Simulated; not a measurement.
# How much do the gradients of La2CN3Cl depend on the method?

Cell: a refined structure from the COD, its atoms then relaxed with PBE in this cell.

Space group Cmmm (No. 65); a = 9.6345, b = 13.3914, c = 3.9568 Å.

| site | Wyckoff | site symmetry | x | y | z |
| --- | --- | --- | --- | --- | --- |
| La1 | 4i | m2m | 0.5000 | 0.8617 | 0.0000 |
| La3 | 4h | 2mm | 0.2122 | 0.0000 | 0.5000 |
| C | 4f | ..2/m | 0.2500 | 0.2500 | 0.5000 |
| N7 | 4g | 2mm | 0.3440 | 0.0000 | 0.0000 |
| N9 | 8q | ..m | 0.6719 | 0.8229 | 0.5000 |
| Cl | 4i | m2m | 0.5000 | 0.6222 | 0.0000 |

One atom of each set is listed; the run and its k-mesh use a cell of 14 atoms with edges of 8.25, 8.25, 3.96 Å.

First run. Computed with an electronic-structure code: DFT, PBE, plane waves and PAW, scalar-relativistic, 420 eV cutoff, Γ-centred 4×4×7 k-points, Fermi–Dirac smearing 0.02 eV.

```csv
site,V_zz (10²¹ V/m²),η
La1,-8.73,0.56
La3,-15.81,0.33
C,-3.48,0.06
N7,0.81,0.13
N9,1.44,0.33
Cl,1.42,0.02
```

Second run. The same atoms and settings, except that the functional is r2SCAN and the cutoff is 500 eV.

**Question.** Given the first result, estimate the second.

**Answer.** 

```tsv
site	V_zz	η	change of V_zz
La1	-8.96	0.50	-0.23
La3	-15.52	0.38	+0.29
C	-3.96	0.05	-0.48
N7	0.90	0.17	+0.09
N9	1.64	0.30	+0.20
Cl	1.60	0.24	+0.18
```

The largest change of V_zz is on C, from -3.48 to -3.96. In per cent, |V_zz| changes by -2 to +3 on La, +14 on C, +12 to +13 on N, +12 on Cl (all sites that start above 0.5). Where |V_zz| stays above 0.1, η moves most on Cl, from 0.02 to 0.24.

Without spin–orbit coupling (the program notes it for La) the gradients can shift by some per cent, and by up to a factor of two, as the program warns.
For the second run: The largest force is 0.7 eV/Å, so the atoms aren't at the calculated equilibrium and relaxing them would move these values.

Of two timed runs behind this (inputs of 14 atoms), the shorter took 1.8 min of wall time and the longer 2.3 min, on one thread of Arm Neoverse V1. Launch command: `dft run input.yaml --threads 1 --pin off --max-ram 2560MiB --backend cpu --events-out ev --progress --plain --runs-dir out`. The hosts were shared, and the program was a development build.
